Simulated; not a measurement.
# Structures of CaCd₂P₂: which is lowest?

Plane-wave DFT with scalar-relativistic PAW potentials, cutoff 420 eV, Γ-centred meshes chosen by cell and gap, Gaussian smearing with energies taken to zero width. Every cell was relaxed (cell and atoms) in a run of its own, within the symmetry of its start. Functional: PBE.

Relaxed structures (starts from databases or built by putting these elements on another compound's sites):
A. I4/mmm, 5 atoms in the computed cell, a = 4.136 Å, c = 13.180 Å; sites (symmetry × multiplicity) Ca 4/mmm × 2, Cd -4m2 × 4, P 4mm × 4; start: built
B. P-3m1, 5 atoms in the computed cell, a = 4.313 Å, c = 7.059 Å; sites (symmetry × multiplicity) Ca -3m. × 1, Cd 3m. × 2, P 3m. × 2; start: database

Q: Rank them by energy. Could pressure change the order?

A:
| structure | group | E − E(lowest) (meV/atom) | V (Å³/atom) | gap on mesh (eV) |
| --- | --- | --- | --- | --- |
| B | P-3m1 | 0.0 | 22.74 | 0.82 |
| A | I4/mmm | 241 | 22.55 | 0.00 |

B is lowest, 241 meV/atom under A. The two lowest differ in volume by under 3 %, too little for a first-order estimate of what pressure does to that pair (other pairs aren't weighed here); with rigid cells even 3 % in favour of the higher one would need about 57 GPa. Other structures may lie lower than all of these, and vibrations aren't counted.

Timing: of two timed runs behind this (PBE cell relaxation; inputs of 5 atoms), the shorter took 54 s of wall time and the longer 4.5 min, on one thread of Arm Neoverse V1. Launch command: `dft run input.yaml --threads 1 --pin off --max-ram 2560MiB --backend cpu --events-out ev --progress --plain --runs-dir out`. The hosts were shared with other jobs. The program was a development build.
